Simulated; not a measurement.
## TiNi: reading a single point

```
Ti Ni
1.0
     4.66850    0.00000    0.00000
     0.00000    4.11309    0.00000
    -0.40666    0.00000    2.85738
Ti Ni
2 2
Direct
  0.26700 0.25000 0.56100
  0.73300 0.75000 0.43900
  0.83000 0.25000 0.96600
  0.17000 0.75000 0.03400
```

Method: PBE, no spin polarisation; PAW, plane waves to 420 eV, 6×7×10 Γ-centred mesh, fermi-dirac occupations (width 0.1 eV), atoms fixed.

Task: How is the charge shared?

Result: Bader charges in e: Ti +1.21, Ni -1.21. In the mean Ti gives up most and Ni takes most.

Task: What happens at the Fermi level?

Result: It is a metal, with about 3.1 states/eV a cell as the mean within 0.25 eV of the Fermi level, mostly Ti d (57 %) and Ni d (27 %).

Task: What does the stress say?

Result: The pressure is 2.5 GPa (compression positive), so with the atoms held at these fractions the cell would first expand. The principal stresses 1.4, 1.7, 4.4 GPa differ, so its shape would change too.

Task: Is it stable against the elements?

Result: -0.38 eV an atom against the elements' usual phases (free molecules for gases, crystals otherwise, with no correction for O₂ or N₂), so it is bound against them; other compounds may still compete. Relaxing would lower it.

Task: Which atom feels the largest force, and which way?

Result: The largest is on Ti1 (and as large on other atoms): 0.78 eV/Å, components (0.73, 0.00, 0.27). It makes 157° with the line to a nearest neighbour, Ni3 at 2.47 Å, pointing away from it.

Origin: a database entry at a rescaled volume. Caveats: no spin polarisation, so a magnetic state may lie lower.

Run time: the run behind this (4 atoms in its input) took 49 s of wall time on one thread (processor not recorded). The program was a development build.
